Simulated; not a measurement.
CuO:

```
Cu O
1.0
     2.34185   -1.71130    0.00000
    -1.49182   -1.71130   -5.05787
     2.34185    5.13390    0.00000
Cu O
4 4
Cartesian
  0.0059 -0.6953 -4.8382
  3.1860 2.4066 -0.2196
  1.5778 2.0647 -2.6395
  1.6140 -0.3534 -2.4183
  -0.0539 -1.8744 -3.5775
  1.3289 1.3158 -4.0093
  0.1793 -0.6038 -1.7610
  2.5875 -0.5489 -0.7679
```

```yaml
Program: an electronic-structure code
Task: relaxation of cell and atoms
Functional: PBEsol
Potentials_or_basis: built-in PAW
Cutoff: "420 eV (not typed: the program's choice for these potentials)"
k_mesh: 9 × 5 × 5
Occupations: fermi-dirac, width 0.05 eV
Spin: no spin polarisation
Hubbard_terms: Cu d U = 5.3 eV
```

At the start: volume 10.13 Å³/atom.

Where does the relaxation end?

It ends after 30 steps and the volume is 11.43 Å³/atom (+12.8 %); space group P1 (No. 1, to 0.05 Å).

The path:
```tsv
step	energy change (eV)	largest force (eV/Å)	volume (Å³)
1	0.0000	16.5253	81.08
2	-3.4484	8.2469	85.58
3	-6.2445	2.4970	87.07
4	-7.2203	3.0616	87.00
5	-8.0819	1.3819	89.07
6	-8.3821	2.2740	88.59
7	-8.4970	0.8066	89.18
8	-8.7543	0.4299	89.57
9	-8.8971	0.4705	88.65
10	-9.0244	0.3204	87.93
11	-9.0771	0.2149	87.25
12	-9.0999	0.0674	87.44
13	-9.1025	0.0375	87.62
14	-9.1038	0.0132	87.67
15	-9.1039	0.0108	87.66
16	-9.3011	0.0358	87.66
17	-9.3692	0.0725	89.84
18	-9.3791	0.1530	90.87
19	-9.3815	0.0454	91.09
20	-9.3823	0.0111	91.02
21	-9.4111	0.0153	91.02
22	-9.4132	0.0187	91.35
23	-9.4133	0.0062	91.39
24	-9.4133	0.0124	91.42
25	-9.4133	0.0024	91.42
26	-9.4159	0.0024	91.42
27	-9.4161	0.0063	91.43
28	-9.4158	0.0044	91.49
29	-9.4160	0.0014	91.47
30	-9.4162	0.0013	91.47
```

Final structure:
```yaml
crystal:
  lattice:
    - [2.40039, -1.64141, 0.45087]
    - [-2.54177, -1.69462, -5.14901]
    - [2.99893, 5.74331, 0.06921]
  atoms:
    - { symbol: Cu, position: [0.09728, 0.92563, 0.16025] }
    - { symbol: Cu, position: [0.90005, 0.08833, 0.83541] }
    - { symbol: Cu, position: [0.11874, 0.40537, 0.64633] }
    - { symbol: Cu, position: [0.90960, 0.59247, 0.36195] }
    - { symbol: O, position: [0.36321, 0.63535, 0.99257] }
    - { symbol: O, position: [0.55877, 0.72489, 0.59296] }
    - { symbol: O, position: [0.25892, 0.46124, 0.09793] }
    - { symbol: O, position: [0.79344, 0.16671, 0.31260] }
```

Caveat: the electronic state changed during the relaxation; the plane-wave basis is chosen anew once the cell has moved, so the energies of steps on either side of that aren't comparable; the pressure holds a Pulay correction of +0.7 GPa for the finite cutoff; the volume moved by +13 % from the deposited cell, more than functionals usually miss; the run has no spin polarisation; U without spin polarisation on a metal has little footing; the PAW data sets come from PBE, with cores solved anew for the run's functional, which leaves a small shift of forces and pressure.

Run time: the PBEsol+U cell relaxation behind this (8 atoms in its input) took 14 min of wall time on 4 threads of Arm Neoverse V2, with a peak memory of 0.98 GiB. Command: `dft run input.yaml --threads 4 --pin off --max-ram 11264MiB --backend cpu --events-out ev --progress --plain --runs-dir out`. The host was shared, and the program was a development build.
